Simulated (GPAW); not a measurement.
Runs of GPAW 26.7.0 on BaTiO3. Symmetry: P4mm, No. 99, tetragonal system. Conventional cell: a = 4.000 Å, b = 4.000 Å, c = 4.018 Å, α = 90.00°, β = 90.00°, γ = 90.00°. Ba (site symmetry 4mm) has 12 O at 2.79 to 2.88 Å as nearest neighbours. Ti (site symmetry 4mm) has 6 O at 1.89 to 2.13 Å as nearest neighbours. O (site symmetry 2mm) has 2 Ti at 2.00 Å as nearest neighbours. Around O (site symmetry 4mm) lie 2 Ti at 1.89 to 2.13 Å. 

```tsv
task	level	potentials or basis	cell	k mesh	cutoff (eV)	smearing	response ecut	maxiter	response k mesh	response bands	kernels	mesh quality	gap on the mesh (eV)	pressure (GPa)	relaxed volume (Å³/atom)	largest force (eV/Å)
dielectric tensor	LDA	the program's PAW data sets (release 1.2.1) made for this functional, pw	as given	6 × 6 × 6	650	fermi-dirac 0.001 eV	80 eV	150	7 × 7 × 7	60	["RPA"]	not flagged	1.72	-	-	-
dielectric tensor	PBEsol	PAW data sets generated in the run's folder for this functional, pw	as given	6 × 6 × 6	650	fermi-dirac 0.001 eV	80 eV	150	7 × 7 × 7	60	["RPA"]	not flagged	1.76	-	-	-
dielectric tensor	AM05	PAW data sets generated in the run's folder for this functional, pw	as given	6 × 6 × 6	650	fermi-dirac 0.001 eV	80 eV	150	7 × 7 × 7	60	["RPA"]	not flagged	1.76	-	-	-
single point	LDA	the program's PAW data sets (release 1.2.1) made for this functional, pw	as given	6 × 6 × 6	650	fermi-dirac 0.05 eV	-	120	-	-	-	not flagged	1.72	-9.4	-	0.39
relaxation of cell and atoms	SCAN+D3(BJ)	GPAW PAW data sets (gpaw-data 1.2.1), pw	relaxed	4 × 4 × 4	800	fermi-dirac 0.05 eV	-	150	-	-	-	coarse	(b)	0.0	(a)	-
relaxation of cell and atoms	RPBE+D3(BJ)	the program's PAW data sets (release 1.2.1) made for this functional, pw	relaxed	4 × 4 × 4	800	fermi-dirac 0.05 eV	-	150	-	-	-	coarse	2.00	0.0	11.62	0.01
dielectric tensor	RPBE	the program's PAW data sets (release 1.2.1) made for this functional, pw	as given	6 × 6 × 6	650	fermi-dirac 0.001 eV	80 eV	150	7 × 7 × 7	60	["RPA"]	not flagged	1.85	-	-	-
```

Alike in all rows: no spin polarisation.

Estimate the missing entries.

(a) 12.93; (b) 2.24.

Caveats: spin-orbit coupling is left out, which moves the levels of the heavy elements; the long-wavelength limit can be off by several per cent where d states take part (some runs); an odd mesh through Γ misses points on the zone boundary, where band edges often lie (some runs); the real-space grid changes only in steps as the cell moves (some runs); the cutoff is short for stress and forces, so pressures can be off by a GPa or more (some runs); the forces don't sum to zero, a sign of grid noise (some runs); the PAW data sets were made with another functional, which shifts forces and pressure a little (some runs).

A k mesh can miss the band edges, and the runs leave out spin-orbit coupling on Ba.

Time and hardware: 7 timed runs behind this (inputs of 5 atoms) needed 55 s to 30 min of wall time each (median 3.4 min), on one thread of Arm Neoverse V1 or Arm Neoverse V2. Among them: LDA single point, 55 s; RPBE+D3(BJ) cell relaxation, 8.6 min; SCAN+D3(BJ) cell relaxation, 30 min. This isn't a like-for-like benchmark. The hosts were shared, so the times are rough.
